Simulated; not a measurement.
# SnCl4, one structure, two calculations

Cell: a computed structure from the Materials Project (it need not be an observed phase), its atoms then relaxed with PBE in this cell.

Space group P2_1/c (No. 14); a = 9.9677, b = 6.7874, c = 10.0888 Å, β = 102.99°.

| site | Wyckoff | site symmetry | x | y | z |
| --- | --- | --- | --- | --- | --- |
| Sn | 4e | 1 | 0.2521 | 0.9223 | 0.1313 |
| Cl5 | 4e | 1 | 0.3083 | 0.0838 | 0.9491 |
| Cl9 | 4e | 1 | 0.4396 | 0.5744 | 0.8149 |
| Cl13 | 4e | 1 | 0.1881 | 0.8992 | 0.5716 |
| Cl17 | 4e | 1 | 0.0704 | 0.4157 | 0.6927 |

One atom of each set is listed.

First run. Computed with an electronic-structure code: DFT, PBE, plane waves and PAW, scalar-relativistic, 420 eV cutoff, Γ-centred 3×4×3 k-points, Fermi–Dirac smearing 0.02 eV.

| site | V_zz (10²¹ V/m²) | η |
| --- | --- | --- |
| Sn | 0.61 | 0.74 |
| Cl5 | 26.0 | 0.02 |
| Cl9 | 25.9 | 0.01 |
| Cl13 | 26.0 | 0.01 |
| Cl17 | 25.5 | 0.02 |

Second run. The same atoms and settings, except that the functional is PBEsol.

Task: Given the first result, estimate the second.

Result: 

```tsv
site	V_zz	η	change of V_zz
Sn	0.61	0.73	0.00
Cl5	26.0	0.02	0.00
Cl9	25.9	0.01	+0.01
Cl13	26.0	0.01	-0.01
Cl17	25.5	0.02	0.00
```

No V_zz moves by more than 0.01.

Without spin–orbit coupling (the program notes it for Sn) the gradients can shift by some per cent, and by up to a factor of two, as the program warns.

Of two timed runs behind this (inputs of 20 atoms), the shorter took 2 min of wall time and the longer 5.6 min, on one thread of Arm Neoverse V1. Launch command: `dft run input.yaml --threads 1 --pin off --max-ram 3072MiB --backend cpu --events-out ev --progress --plain --runs-dir out`. The hosts were shared, so the times are rough. The program was a development build.
